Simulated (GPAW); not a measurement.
# ZnFe3C in GPAW: convergence with k mesh

Input of the first run (k mesh 2 × 2 × 2); the others differ in this setting and in those tied to it:

File run.py:

```python
from ase.dft.bandgap import bandgap
from ase.io import read, write
from ase.units import GPa
from gpaw import GPAW, PW

atoms = read('ZnFe3C.xyz')
atoms.set_initial_magnetic_moments([0.0, 3.0, 3.0, 3.0, 0.0])

calc = GPAW(mode=PW(800),
            xc='RPBE',
            kpts={'size': (2, 2, 2), 'gamma': True},
            occupations={'name': 'fermi-dirac', 'width': 0.05},
            nbands=39,
            convergence={'density': 1e-05, 'energy': 1e-05},
            maxiter=100,
            txt='gpaw.txt')
atoms.calc = calc
energy = atoms.get_potential_energy()
forces = atoms.get_forces()
stress = atoms.get_stress()
calc.write('gs.gpw')
write('result.traj', atoms)
print(f'Energy: {energy:.6f} eV')
print('Forces (eV/A):')
print(forces.round(4))
print('Stress (GPa):', (stress / GPa).round(3))
print('Moments:', calc.get_magnetic_moments().round(3))
print('Fermi level:', round(calc.get_fermi_level(), 4), 'eV')
print(f'Gap: {bandgap(calc)[0]:.4f} eV, direct: {bandgap(calc, direct=True)[0]:.4f} eV')
```

File ZnFe3C.xyz:

```xyz
5
Lattice="3.7728900000 0.0000000000 0.0000000000 0.0000000000 3.7728900000 0.0000000000 0.0000000000 0.0000000000 3.7728900000" Properties=species:S:1:pos:R:3 pbc="T T T"
Zn     0.0000000000      0.0000000000      0.0000000000
Fe     1.8864450000      1.8864450000      0.0000000000
Fe     0.0000000000      1.8864450000      1.8864450000
Fe     1.8864450000      0.0000000000      1.8864450000
C      1.8864450000      1.8864450000      1.8864450000
```

Potentials or basis: the program's PAW data sets (release 1.2.1) made for this functional, pw.

Run with:

```console
$ OMP_NUM_THREADS=1 python run.py
```

The cell comes from a database or a generator and needn't be the stable form of this composition.

Hardware: 1 thread of Intel(R) Xeon(R) Platinum 8488C (Sapphire Rapids), on a shared host.

| k mesh | energy less the tightest run, at zero smearing (meV/atom) | pressure (GPa) | largest site moment (μB) | SCF cycles | CPU time (s) | peak memory (GiB) |
| --- | --- | --- | --- | --- | --- | --- |
| 2 × 2 × 2 | 70.41 | 16.55 | 2.23 | 14 | 21 | 0.2 |
| 3 × 3 × 3 | 5.41 | 7.89 | 1.49 | 17 | 25 | 0.2 |
| 4 × 4 × 4 | -0.97 | 7.30 | 1.48 | 20 | 57 | 0.22 |
| 5 × 5 × 5 | -0.81 | 7.26 | 1.47 | 17 | 49 | 0.22 |
| 6 × 6 × 6 | 0.14 | 7.38 | 1.48 | 17 | 99 | 0.26 |
| 8 × 8 × 8 | 0.09 | 7.40 | 1.48 | 16 | 140 | 0.32 |
| 9 × 9 × 9 | 0.00 | 7.36 | 1.48 | 17 | 150 | 0.33 |

Against the tightest run, the energy stays within 1 meV/atom from 4 × 4 × 4 on; the pressure stays within 0.1 GPa from 6 × 6 × 6 on; the largest site moment stays within 0.02 μB from 3 × 3 × 3 on. Meshes of other sizes hit other points, so gaps and Fermi surfaces needn't settle smoothly. The tightest run that finished is the yardstick and may itself not be fully converged.
